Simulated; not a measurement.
# YN: the band gap up the ladder of functionals

One table from this session's results is given with a row withheld; the runs are named, their logs left out.

The runs shown are made with an electronic-structure code. PAW datasets, plane waves. The values are computed, spin-unpolarised, and not measurements.

**Starting point**

The cell was relaxed beforehand with r2SCAN.

It is cubic, Fm-3m (No. 225); a = 4.896 Å in the conventional setting, 14.67 Å³ an atom. Near Y stand 6 N at 2.45 Å; near N stand 6 Y at 2.45 Å.

The structure in full:

```
CELL_PARAMETERS angstrom
0.00000 2.44805 2.44805
2.44805 0.00000 2.44805
2.44805 2.44805 0.00000
ATOMIC_POSITIONS crystal
Y 0.00000 0.00000 0.00000
N 0.50000 0.50000 0.50000
```

Set-up of the first run:

File input.yaml:

```yaml
crystal:
  lattice:
    - [0.0, 2.4480479581, 2.4480479581]
    - [2.4480479581, 0.0, 2.4480479581]
    - [2.4480479581, 2.4480479581, 0.0]
  atoms:
    - { symbol: "Y", position: [0.0, 0.0, 0.0] }
    - { symbol: "N", position: [0.5, 0.5, 0.5] }
kpoints:
  mp_grid: { grid: [10, 10, 10] }
  band_path:
    path:
      - [[0.0, 0.0, 0.0], [0.5, 4.325639107575e-17, 0.5], [0.625, 0.25, 0.625]]
      - [[0.375, 0.375, 0.75], [0.0, 0.0, 0.0], [0.5, 0.5, 0.5], [0.5, 0.25, 0.75], [0.5, 4.325639107575e-17, 0.5]]
    npoints: 10
hamiltonian:
  xc: pbe
scf:
  occupations: { method: fermi_dirac, width: 0.02 }
  n_extra_bands: 4
output:
  forces: true
  stress: true
  eigenvalues: true
```

Launch:

```sh
> dft run input.yaml --threads 2 --pin off --max-ram 2211MiB --backend cpu --events-out ev --progress --plain --runs-dir out
```

Among the steps run: PBE band path; r2SCAN at the same geometry; HSE06; Single point with PBE+SOC; PBE0 at the same geometry; Single point with LDA; G0W0 on PBE; Single point with DDH-PBE0; HSE06+SOC at the same geometry; LC-ωPBE; r2SCANh.

One table of the session follows, with a row left open; its other results are not shown here.

```
                     level  gap (eV)
                       PBE      0.20
                    r2SCAN      0.58
                     HSE06      1.09
                   PBE+SOC      0.18
                      PBE0         ?
                       LDA      0.11
 G0W0@PBE (87 empty bands)      0.52
G0W0@PBE (217 empty bands)      0.68
                  DDH-PBE0      0.65
                 HSE06+SOC      1.07
                   LC-ωPBE      5.77
                   r2SCANh      1.15
```

Estimate the missing values for PBE0.

**Answer.** gap (eV): 1.76. In the column «gap (eV)» it lies between r2SCANh (1.15) and LC-ωPBE (5.77).

Meshes: PBE 10×10×10, r2SCAN 10×10×10, HSE06 6×6×6, PBE+SOC 10×10×10, PBE0 6×6×6, LDA 10×10×10, DDH-PBE0 6×6×6, HSE06+SOC 6×6×6, LC-ωPBE 6×6×6, r2SCANh 6×6×6.

In words: LDA gives the least gap, 0.11 eV, and LC-ωPBE the largest, 5.77 eV. PBE reaches 29 % of the G0W0@PBE value, and r2SCAN 86 %. PBE0 lies 0.66 eV above HSE06, which differs from it by screening the long-range exchange. G0W0 values are finite-basis, finite-mesh values.

Caveats from the session: Warnings in the runs' records: stress scf threshold loose, stress exchange threshold loose.

Time and hardware: 12 timed runs behind this (inputs of 2 atoms) took 0.47 to 45 s of wall time each (median 12 s), on 2 threads (processor not recorded). For example: LDA single point, 0.47 s; PBE band structure, 0.54 s; r2SCAN single point, 0.93 s; PBE0 single point, 15 s; HSE06 single point, 15 s; r2SCANh single point, 16 s. The times give a sense of scale, and aren't a controlled comparison. The program was a development build.
